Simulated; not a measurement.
**How much do the gradients of Ba₃W₂O₉ depend on the method?**

Cell: a structure deposited in the COD whose atoms were relaxed with PBE, the cell held.

Space group R-3c:H (No. 167); a = 10.1300, c = 13.9600 Å, γ = 120.00°.

| site | Wyckoff | site symmetry | x | y | z |
| --- | --- | --- | --- | --- | --- |
| Ba | 18e | .2 | 0.3382 | 0.3333 | 0.5833 |
| W | 12c | 3. | 0.0000 | 0.0000 | 0.6446 |
| O11 | 36f | 1 | 0.5048 | 0.3346 | 0.4221 |
| O23 | 18e | .2 | 0.1467 | 0.0000 | 0.2500 |

One atom of each set is listed; the run and its k-mesh use a cell of 28 atoms with edges of 7.47, 7.47, 7.47 Å.

First run. Computed with an electronic-structure code: DFT, PBE, plane waves and PAW, scalar-relativistic, 420 eV cutoff, Γ-centred 3×3×3 k-points, Fermi–Dirac smearing 0.02 eV.

| site | V_zz (10²¹ V/m²) | η |
| --- | --- | --- |
| Ba | 2.14 | 0.77 |
| W | 20.9 | 0.00 |
| O11 | -2.24 | 0.13 |
| O23 | -4.15 | 0.36 |

Second run. The same atoms and settings, except that the functional is r2SCAN and the cutoff is 500 eV.

(1) Given the first result, estimate the second.

Answers

(1) 

```json
{"site": "Ba", "V_zz": "2.15", "η": "0.86", "change of V_zz": "+0.01"}
{"site": "W", "V_zz": "20.8", "η": "0.00", "change of V_zz": "-0.12"}
{"site": "O11", "V_zz": "-2.18", "η": "0.03", "change of V_zz": "+0.06"}
{"site": "O23", "V_zz": "-4.46", "η": "0.36", "change of V_zz": "-0.31"}
```

The largest change of V_zz is on O23, from -4.15 to -4.46. In per cent, |V_zz| changes by 0 on Ba, -1 on W, -3 to +8 on O (all sites that start above 0.5).

Without spin–orbit coupling the gradients at and beside W can be off by some per cent, at some sites by more. The database positions were far from equilibrium, so the relaxed structure may not be the compound's real one.
For the second run: The largest force is 0.5 eV/Å, so the atoms aren't at the calculated equilibrium and relaxing them would move these values.

Timing: of two timed runs behind this (inputs of 28 atoms), the shorter took 1.8 min of wall time and the longer 3.9 min, on one thread of Arm Neoverse V1. Launch command: `dft run input.yaml --threads 1 --pin off --max-ram 3072MiB --backend cpu --events-out ev --progress --plain --runs-dir out`. The hosts were shared, so the times are rough. The program was a development build.
